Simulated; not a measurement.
**AlGaN2: single points about a listed cell**

Aim: see how energy, forces, stress and gap of AlGaN2 answer to moves of single atoms, further strains and shifts, distortions that keep the symmetry, other functionals. Nothing is relaxed unless a step says so.

Computed with an electronic-structure code (DFT PBEsol, scalar-relativistic, plane waves, PAW, unless a step's input says otherwise).

**1. The structure to begin with**

Symmetry: P-4m2, No. 115, tetragonal system. Conventional cell: a = 3.141 Å, b = 3.141 Å, c = 4.424 Å, α = 90.00°, β = 90.00°, γ = 90.00°. Around Al (site symmetry -4m2) lie 4 N at 1.89 Å. Ga (site symmetry -4m2) has 4 N at 1.95 Å as nearest neighbours. N (site symmetry 2mm) has 2 Al at 1.89 Å and 2 Ga at 1.95 Å as nearest neighbours.

Coordinates:

```xyz
4
Lattice="3.1409 0.0000 0.0000 0.0000 3.1409 0.0000 0.0000 0.0000 4.4238" Properties=species:S:1:pos:R:3 pbc="T T T"
Al    1.5704    1.5704    2.2119
Ga    0.0000    0.0000    0.0000
N     1.5704    0.0000    3.2660
N     0.0000    1.5704    1.1579
```

The structure comes from the Materials Project (structure only).

**2. A distortion that keeps the symmetry**

What differs from the listed cell: strain xx, yy, zz, yz, xz, xy = +2.9, +2.9, +1.4, +0.0, +0.0, +0.0 %; atoms moved by 0.10 Å root mean square, at most 0.14 Å.

input.yaml reads:

```yaml
crystal:
  lattice:
    - [3.2326848848, 0.0, 0.0]
    - [0.0, 3.2326848848, 0.0]
    - [0.0, 0.0, 4.4867891539]
  atoms:
    - { symbol: Al, position: [0.5, 0.5, 0.5] }
    - { symbol: Ga, position: [0.0, 0.0, 0.0] }
    - { symbol: "N", position: [0.5, 0.0, 0.7062967863] }
    - { symbol: "N", position: [0.0, 0.5, 0.2937032137] }
basis:
  ecutwfc: 420
kpoints:
  mp_grid: { grid: [10, 10, 6] }
hamiltonian:
  xc: pbesol
scf:
  occupations: { method: gaussian, width: 0.02 }
output:
  forces: true
  stress: true
  eigenvalues: true
```

Launch:

```
> dft run input.yaml --threads 1 --pin off --max-ram 1331MiB --backend cpu --events-out ev --progress --plain --runs-dir out
```

**3. A distortion that keeps the symmetry**

input.yaml reads:

```yaml
crystal:
  lattice:
    - [3.1711865122, 0.0, 0.0]
    - [0.0, 3.1711865122, 0.0]
    - [0.0, 0.0, 4.3338128379]
  atoms:
    - { symbol: Al, position: [0.5, 0.5, 0.5] }
    - { symbol: Ga, position: [0.0, 0.0, 0.0] }
    - { symbol: "N", position: [0.5, 0.0, 0.7702328337] }
    - { symbol: "N", position: [0.0, 0.5, 0.2297671663] }
basis:
  ecutwfc: 420
kpoints:
  mp_grid: { grid: [10, 10, 6] }
hamiltonian:
  xc: pbesol
scf:
  occupations: { method: gaussian, width: 0.02 }
output:
  forces: true
  stress: true
  eigenvalues: true
```

**4. Another functional, on a distorted cell: r2SCAN**

input.yaml reads:

```yaml
crystal:
  lattice:
    - [3.0772428797, 0.0, 0.0]
    - [0.0, 3.0772428797, 0.0]
    - [0.0, 0.0, 4.3342109833]
  atoms:
    - { symbol: Al, position: [0.5, 0.5, 0.5] }
    - { symbol: Ga, position: [0.0, 0.0, 0.0] }
    - { symbol: "N", position: [0.5, 0.0, 0.73826481] }
    - { symbol: "N", position: [0.0, 0.5, 0.26173519] }
basis:
  ecutwfc: 500
kpoints:
  mp_grid: { grid: [10, 10, 6] }
hamiltonian:
  xc: r2scan
scf:
  occupations: { method: gaussian, width: 0.02 }
output:
  forces: true
  stress: true
  eigenvalues: true
```

**5. A single atom displaced**

input.yaml reads:

```yaml
crystal:
  lattice:
    - [3.1408770487, 0.0, 0.0]
    - [0.0, 3.1408770487, 0.0]
    - [0.0, 0.0, 4.42383794]
  atoms:
    - { symbol: Al, position: [0.5424117207, 0.4701580168, 0.5350871804] }
    - { symbol: Ga, position: [0.0, 0.0, 0.0] }
    - { symbol: "N", position: [0.5, 0.0, 0.73826481] }
    - { symbol: "N", position: [0.0, 0.5, 0.26173519] }
basis:
  ecutwfc: 420
kpoints:
  mp_grid: { grid: [10, 10, 6] }
hamiltonian:
  xc: pbesol
scf:
  occupations: { method: gaussian, width: 0.02 }
output:
  forces: true
  stress: true
  eigenvalues: true
```

**6. One atom moved**

input.yaml, as its differences from that of step 5:

```diff
@@ -6,4 +6,4 @@
   atoms:
-    - { symbol: Al, position: [0.5424117207, 0.4701580168, 0.5350871804] }
-    - { symbol: Ga, position: [0.0, 0.0, 0.0] }
+    - { symbol: Al, position: [0.5, 0.5, 0.5] }
+    - { symbol: Ga, position: [-0.0613109004, 0.075762278, 0.0489620106] }
     - { symbol: "N", position: [0.5, 0.0, 0.73826481] }
```

**7. A distortion that keeps the symmetry**

input.yaml reads:

```yaml
crystal:
  lattice:
    - [3.1811430925, 0.0, 0.0]
    - [0.0, 3.1811430925, 0.0]
    - [0.0, 0.0, 4.4141939733]
  atoms:
    - { symbol: Al, position: [0.5, 0.5, 0.5] }
    - { symbol: Ga, position: [0.0, 0.0, 0.0] }
    - { symbol: "N", position: [0.5, 0.0, 0.8181848693] }
    - { symbol: "N", position: [0.0, 0.5, 0.1818151307] }
basis:
  ecutwfc: 420
kpoints:
  mp_grid: { grid: [10, 10, 6] }
hamiltonian:
  xc: pbesol
scf:
  occupations: { method: gaussian, width: 0.02 }
output:
  forces: true
  stress: true
  eigenvalues: true
```

**8. One atom moved**

input.yaml reads:

```yaml
crystal:
  lattice:
    - [3.1408770487, 0.0, 0.0]
    - [0.0, 3.1408770487, 0.0]
    - [0.0, 0.0, 4.42383794]
  atoms:
    - { symbol: Al, position: [0.5025725299, 0.5406192277, 0.482259748] }
    - { symbol: Ga, position: [0.0, 0.0, 0.0] }
    - { symbol: "N", position: [0.5, 0.0, 0.73826481] }
    - { symbol: "N", position: [0.0, 0.5, 0.26173519] }
basis:
  ecutwfc: 420
kpoints:
  mp_grid: { grid: [10, 10, 6] }
hamiltonian:
  xc: pbesol
scf:
  occupations: { method: gaussian, width: 0.02 }
output:
  forces: true
  stress: true
  eigenvalues: true
  populations: true
```

Q: Predict the outcome of this session. Wanted: for each run, case; energy; pressure; largest force.

The runs gave:

```
step                                             case  energy (meV/atom)  pressure (GPa)  largest force (eV/Å)  gap on the mesh (eV)
   2             a distortion that keeps the symmetry               +0.0            -9.1                  2.89                  1.99
   3             a distortion that keeps the symmetry              -30.8             3.3                  3.22                  2.59
   4  another functional, on a distorted cell: r2SCAN                n/a            13.7                  0.09                  3.83
   5                          a single atom displaced              -24.7             3.2                  4.39                  2.17
   6                                   one atom moved             +193.5            10.2                  9.25                  1.48
   7             a distortion that keeps the symmetry             +540.2            13.4                  7.58                  1.71
   8                                   one atom moved              -98.1             1.4                  2.13                  2.51
```

Energies are counted from step 2, with the smearing taken to zero. Other atoms or functionals have another zero of energy (n/a). 

In words: Among the distorted cells of the listed formula and level the largest force, 9.25 eV/Å, acts on Ga2 in step 6. Among the distorted cells of the listed formula and level the gap runs from 1.48 eV to 2.59 eV.

The gaps are Kohn-Sham values of a semilocal functional, not quasiparticle or optical gaps. Such gaps usually fall short of the measured ones.

Wall-clock times with 4 atoms in the input: r2SCAN single point, 38 s; PBEsol single point (6 runs), 18 to 77 s each. They ran on one thread (processor not recorded). Each time covers all that its run computed. The program was a development build.
